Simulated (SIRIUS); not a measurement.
TiPd: equation of state with PBEsol

Crystal: TiPd.

```
CELL_PARAMETERS angstrom
3.18000 0.00000 0.00000
0.00000 3.18000 0.00000
0.00000 0.00000 3.18000
ATOMIC_POSITIONS crystal
Pd 0.00000 0.00000 0.00000
Ti 0.50000 0.50000 0.50000
```

```json
{"Program": "SIRIUS 7.12.0", "Task": "equation of state", "Functional": "PBEsol", "Potentials or basis": "all-electron FP-LAPW", "Cutoff": "183 eV", "Basis": "apw+lo standard", "k mesh": "8 × 8 × 8", "Occupations": "fermi-dirac, width 0.05 eV", "Spin": "no spin polarisation", "Muffin tin radii": "Pd 2.54, Ti 2.4 bohr", "Basis cutoff (gk_cutoff)": "3.67 1/bohr", "Cutoff of density and potential (pw_cutoff)": "20 1/bohr", "lmax of the basis": "11", "lmax of density and potential": "8", "Valence relativity": "iora", "Core states": "Pd 1s2s2p3s3p3d, Ti 1s2s2p", "Local orbitals (radial functions)": "Pd 13, Ti 13", "Smallest sphere radius times basis cutoff": "8.81"}
```

```json
{
  "Equilibrium volume": "15.37 Å³/atom",
  "Bulk modulus": "169 GPa",
  "Pressure derivative of the bulk modulus": "4.5"
}
```

Energy against volume, from the lowest point:
| volume (Å³/atom) | energy (meV/atom) |
| --- | --- |
| 15.114 | 2.09 |
| 15.436 | 0.00 |
| 15.757 | 4.71 |
| 16.079 | 15.80 |
| 16.400 | 32.34 |
| 16.722 | 53.75 |
| 17.043 | 79.67 |

All runs of the series together: 9.4 min on 1 thread of Arm Neoverse V1 (shared host).

Caveat: the basis cutoff falls short for Ag, Pd and Pb here, so volumes come out up to a per cent or two small and moduli rough.
